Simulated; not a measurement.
**Tc: from pressures at one cell to lattice constants**

```cif
data_structure
_symmetry_space_group_name_H-M 'Fm-3m'
_symmetry_Int_Tables_number 225
_cell_length_a 3.9000
_cell_length_b 3.9000
_cell_length_c 3.9000
_cell_angle_alpha 90.000
_cell_angle_beta 90.000
_cell_angle_gamma 90.000
_cell_volume 59.32
loop_
_atom_site_label
_atom_site_type_symbol
_atom_site_symmetry_multiplicity
_atom_site_Wyckoff_symbol
_atom_site_fract_x
_atom_site_fract_y
_atom_site_fract_z
_atom_site_occupancy
Tc1 Tc 4 a 0.00000 0.00000 0.00000 1
```

The runs use the primitive cell with vectors (0.000, 1.950, 1.950), (1.950, 0.000, 1.950), (1.950, 1.950, 0.000) Å, to which the k mesh refers.

The cell comes from COD entry 1534910, which wasn't checked; take it as a given geometry.

All-electron LAPW, scalar-relativistic.

Settings: a Γ-centred 18×18×18 k mesh, Fermi–Dirac smearing of 0.03 eV, basis error target 0.25 meV/atom, no spin polarisation.

With PBE, a Birch–Murnaghan fit over five volumes gives V0 = 14.51 Å³/atom, B0 = 298.0 GPa and B0′ = 4.50. At the listed cell (14.83 Å³/atom) the functionals give these pressures:

```csv
functional,P (GPa)
PBE,-6.22
LDA,-20.17
PBEsol,-15.16
r²SCAN,-11.06
```

(1) Taking the stiffness at this cell, B = B0 + B0′P = 270.0 GPa, to hold for all functionals, estimate each one's zero-pressure volume for this shape.

(2) A second LDA run at V/V(cell) = 0.96 gives -9.04 GPa. Use both LDA points to improve its estimate.

Answers

(1) Murnaghan's form from the cell, V0 = V (1 − B0′P/B)^(−1/B0′), gives LDA 13.90, PBEsol 14.11, r²SCAN 14.28 Å³/atom, against 14.51 for PBE; in length, LDA -1.4 %, PBEsol -0.9 %, r²SCAN -0.5 % from PBE. Each functional's own stiffness differs, by 20 to 30 % at times, and the shifts of volume are uncertain by as much.

(2) The mean modulus over that step is −ΔP/Δln V = 273 GPa. A Murnaghan curve with the same B0′ through both points has B0 = 339 GPa and V0 = 13.84 Å³/atom, which replaces the first estimate of 13.90.

Time and hardware: 9 timed runs behind this took 19 to 32 s of wall time each (median 24 s), on one thread of Arm Neoverse V1 (where recorded). Launch command: `dft run input.yaml --threads 1 --pin off --max-ram 2048MiB --backend cpu --events-out ev --progress --plain --runs-dir out`. Some hosts were shared, so the times are rough. The program was a development build.
